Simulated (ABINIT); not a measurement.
A run of ABINIT 10.8.3 (patched build) is set up as follows.

The input run.abi:

```
pp_dirpath "./"
pseudos "Mn.LDA_PW-JTH.xml, O.LDA_PW-JTH.xml"

acell 3*1.0 Angstrom
rprim
     0.0000000000     2.2239077028     2.2239077028
     2.2239077028     0.0000000000     2.2239077028
     2.2239077028     2.2239077028     0.0000000000
ntypat 2
znucl 25 8
natom 2
typat 1 2
chkprim 0
chksymtnons 0
tolsym 1.0e-6
xred
            0.0            0.0            0.0
            1/2            1/2            1/2

ecut 26.0
pawecutdg 48.0
ecutsm 0.5

kptopt 1
ngkpt 8 8 8
nshiftk 1
shiftk 0.0 0.0 0.0

ixc 7

nband 16
occopt 3
tsmear 0.05 eV

nsppol 2
spinat
     0.0000000000     0.0000000000     4.0000000000
     0.0000000000     0.0000000000     0.0000000000

nstep 80
tolvrs 1.0e-10

iomode 3
prteig 0
prtebands 0
prtwf 0
prtden 0

ionmov 2
optcell 2
ntime 50
tolmxf 2.0e-5
dilatmx 1.08
```

Potentials or basis: JTH PAW LDA v2.0.

Launch:

```bash
$ mpirun --bind-to none -np 4 abinit run.abi > log 2>&1
```

**Question.** Predict the net moment.

**Answer.** 3.93 μB per cell.

**Question.** What does it give for the band gap on the k mesh?

**Answer.** None (metal or under the smearing width).

**Question.** What does it give for the relaxed cell?

**Answer.** a = 2.977 Å, b = 2.977 Å, c = 2.977 Å, α = 60.00°, β = 60.00°, γ = 60.00°.

**Question.** Estimate the site moments.

**Answer.** Mn +3.56; O +0.14 μB.

Step by step:
| step | energy change (eV) | largest force (eV/Å) | pressure (GPa) | volume (Å³) |
| --- | --- | --- | --- | --- |
| 1 | 0.0000 | 0.0000 | -15.60 | 22.00 |
| 2 | -0.0837 | 0.0000 | -11.07 | 20.96 |
| 3 | -0.1830 | 0.0000 | -2.17 | 18.92 |
| 4 | -0.1841 | 0.0000 | 1.44 | 18.49 |
| 5 | -0.1848 | 0.0000 | -0.06 | 18.66 |
| 6 | -0.1848 | 0.0000 | 0.00 | 18.65 |

Caveat: the volume moved by over 15 %; a cell with one magnetic atom can't hold antiferromagnetic order, which such compounds often take; semilocal functionals often make such compounds metallic where correlation or magnetic order opens a gap, which also shifts bond lengths. With open d or f shells a metallic result of LDA can be an artefact of self-interaction; +U or a hybrid may open a gap.

A run of the LDA cell relaxation behind this (2 atoms in its input) took 55 s (wall time) on 4 MPI ranks of Arm Neoverse V2. The host was shared, so the time is rough.
